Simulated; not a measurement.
# NiTe2 (P-3m1): zero-pressure volume and bulk modulus with revPBE + D4

The task here is to estimate one member of a computed series from the others.

The COD entry's cell or inner coordinates are ideal or old and differ from later refinements, so a difference from it is no clean test against experiment.

Program: an electronic-structure code. Level of theory: DFT revPBE + D4, scalar-relativistic, plane waves, PAW. These are calculated values, not measurements.

1 further run of the same task is left out (set aside as unsound or not needed). Runs told in other sessions of the task aren't counted.

### The structure to begin with

It takes space group P-3m1 (No. 164, trigonal). The conventional cell has a = 3.877 Å, b = 3.877 Å, c = 5.253 Å, α = 90.00°, β = 90.00°, γ = 120.00°. Ni (site symmetry -3m) is surrounded by 6 Te at 2.59 Å. Te (site symmetry 3m) is surrounded by 3 Ni at 2.59 Å.

Structure file:

```xyz
3
Lattice="3.8773 0.0000 0.0000 -1.9386 3.3578 0.0000 0.0000 0.0000 5.2527" Properties=species:S:1:pos:R:3 pbc="T T T"
Ni    0.0000    0.0000    0.0000
Te    0.0000    2.2385    1.3066
Te    1.9386    1.1193    3.9461
```

An earlier run on this cell at PBE gave 1.10 GPa at 22.795 Å³/atom (8×8×4 mesh), a metal on this mesh, no moment left.

The first run:

File input.yaml:

```yaml
crystal:
  lattice:
    - [3.8772597607, 0.0, 0.0]
    - [-1.9386298804, 3.3578054499, 0.0]
    - [0.0, 0.0, 5.2526583465]
  atoms:
    - { symbol: Ni, position: [0.0, 0.0, 0.0], spin: 0.05 }
    - { symbol: Te, position: [0.3333333333, 0.6666666667, 0.2487454865] }
    - { symbol: Te, position: [0.6666666667, 0.3333333333, 0.7512545135] }
basis:
  ecutwfc: 420
  ecutrho_ratio: 4
kpoints:
  mp_grid: { grid: [8, 8, 4] }
hamiltonian:
  xc: revpbe
  dispersion: d4
scf:
  occupations: { method: gaussian, width: 0.05 }
output:
  forces: true
  stress: true
  eigenvalues: true
  populations: true
magnetization:
  spin_polarized: true
relax:
  f_tol: 0.02
  max_steps: 40
  cell: { stress_tol: 0.2, fix: [volume] }
checkpoint:
  read: start.run
  write: ck
  compress: false
  write_wavefunctions: false
  write_every: 100000
```

start.run holds the state of a PBE run on this cell.

Run with:

```
$ dft run input.yaml --threads 4 --pin off --max-ram 8192MiB --backend cpu --events-out ev --progress --plain --runs-dir out
```

Steps of the session up to this table: At the given cell; Stepping to 22.261 Å³/atom; Stepping to 21.325 Å³/atom; Stepping to 21.494 Å³/atom; Volume × 0.98 of the new zero; Volume × 1.02 of the new zero; Volume × 0.96 of the new zero; Volume × 1.04 of the new zero.

One of the session's tables, all rows but one given; the rest of the session is left out.

It belongs to the step «Energy and pressure against volume». 

```
volume (Å³/atom)  energy (meV/atom)  pressure (GPa)
          20.634               8.62            3.43
          21.064                  ?               ?
          21.494               0.00           -0.08
          21.924               2.21           -1.50
          22.354               7.97           -2.69
```

Q: Estimate the row for volume (Å³/atom) = 21.064 from the others.

Worked estimate for «energy (meV/atom)». A straight line through the neighbours (20.634, 8.62) and (21.494, 0.00) gives 8.62 + (0.00 − 8.62) × (21.064 − 20.634) / (21.494 − 20.634) = 4.31; a parabola fitted to 3 rows on both sides gives 2.14.

The run gave: energy (meV/atom): 1.93; pressure (GPa): 1.57. In «energy (meV/atom)» the line misses by +2.38 and the parabola by +0.21.

Caveats from the session: Warnings in the runs' records: seeded moment not kept.

Cost: 9 of the runs behind this (inputs of 3 atoms) needed 9.5 to 15 s of wall time each (median 14 s), on 4 threads of Arm Neoverse V1. For example: PBE fixed-volume relaxation, 9.5 s. The hosts were shared with other jobs. The program was a development build.
